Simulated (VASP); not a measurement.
Runs of VASP 6.6.1 on CuPd (Skaergaardite). The structure is cubic, space group Pm-3m (No. 221). The conventional cell has a = 2.988 Å, b = 2.988 Å, c = 2.988 Å, α = 90.00°, β = 90.00°, γ = 90.00°. Pd (site symmetry m-3m) is surrounded by 8 Cu at 2.59 Å. Cu (site symmetry m-3m) has 8 Pd at 2.59 Å as nearest neighbours. 

```tsv
potentials or basis	other keys	gap on the mesh (eV)	pressure (GPa)	relaxed volume (Å³/atom)
VASP PAW PBE potentials, release 64 (Pd_sv_GW, Cu_sv_GW)	-	none	0.1	13.51
VASP PAW PBE potentials, release 64 (Pd, Cu)	-	none	0.0	13.71
VASP PAW PBE potentials, release 54 (Pd, Cu)	-	none	0.0	13.71
VASP PAW PBE potentials, release 64 (Pd, Cu_pv)	-	none	0.1	(a)
VASP PAW PBE potentials, release 64 (Pd_GW, Cu_GW)	-	none	0.0	13.60
VASP PAW PBE potentials, release 64 (Pd, Cu)	ALGO = All; ISYM = 1	none	-0.1	13.71
```

Alike in all rows: task relaxation of cell and atoms; level PBE; no spin polarisation; cell relaxed; k mesh 9 × 9 × 9; cutoff (eV) 600; smearing fermi-dirac 0.05 eV.

Problem. Fill in the values left out.

Solution. (a) 13.65.

A k mesh can miss the band edges, and the runs leave out spin-orbit coupling on Pd.

A gap of «none» marks a metal or a gap under the smearing width.

The runs don't all hold the same shells in valence.

Cost: 6 timed runs behind this (PBE cell relaxation; inputs of 2 atoms) needed 22 to 69 s of wall time each (median 37 s), on one MPI rank of Intel Xeon Platinum 8488C (Sapphire Rapids). Launch command: `mpirun -np 1 vasp_std > vasp.out`. The hosts were shared with other jobs, which can slow a run.
